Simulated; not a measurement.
Al₂O₃: one atom moved over a plane

Computed with an electronic-structure code, DFT r2SCAN, scalar-relativistic, plane waves, PAW. Settings: plane waves to 500 eV, k-mesh 12×12×4 (Γ-centred), Gaussian smearing 0.05 eV. No spin polarisation. Energies are free energies at this smearing, counted from the undisturbed cell; pressure is positive in compression.

Reference structure (as given, not relaxed at this level; it stands at -5.5 GPa; this form isn't the usual structure):

```
Al O
1.0
     3.01748    0.00000    0.00000
    -1.50874    2.61322    0.00000
     0.00000    0.00000    7.57464
Al O
2 3
Direct
  0.00000 0.00000 0.27795
  0.00000 0.00000 0.72205
  0.33333 0.66667 0.19945
  0.66667 0.33333 0.80055
  0.00000 0.00000 0.50000
```

The cell holds layers and no dispersion correction was added, so their binding is poorly described.

Atom 1 (Al) is moved by p along (0.707, 0.707, 0.000) and q along (0.000, 0.000, 1.000) (Å), all else fixed. Points are written (p, q).

Energy above the undisturbed cell in eV/cell (a dash: not computed):

```csv
p \ q,-0.300,-0.150,0.000,0.150,0.300
-0.300,2.70,1.55,0.82,0.93,2.57
-0.150,1.54,–,0.17,–,2.70
0.000,1.25,0.39,0.00,0.53,2.78
0.150,1.47,–,0.12,–,2.68
0.300,2.08,1.06,0.46,–,2.41
```

Pressure in GPa:

```csv
p \ q,-0.300,-0.150,0.000,0.150,0.300
-0.300,2.0,0.0,-0.1,3.6,14.4
-0.150,-5.2,–,-4.4,–,14.8
0.000,-7.2,-7.5,-5.5,0.9,15.2
0.150,-5.7,–,-4.7,–,14.7
0.300,-1.6,-3.0,-2.5,–,13.1
```

Gap on the k-mesh in eV:

```csv
p \ q,-0.300,-0.150,0.000,0.150,0.300
-0.300,0.18,1.52,2.87,4.09,3.85
-0.150,0.22,–,2.93,–,4.06
0.000,0.23,1.59,2.96,4.20,4.31
0.150,0.21,–,2.93,–,4.04
0.300,0.16,1.51,2.87,–,3.76
```

Run times: 20 of the runs behind this (r2SCAN single point; inputs of 5 atoms) took 5 to 76 s of wall time each (median 49 s), on one thread of Intel Xeon at 2.7 GHz or virtual AMD Turin (Zen 5). Launch command: `dft run input.yaml --threads 1 --pin off --max-ram 2560MiB --backend cpu --events-out ev --progress --plain --runs-dir out`. The hosts were shared, and the program was a development build.
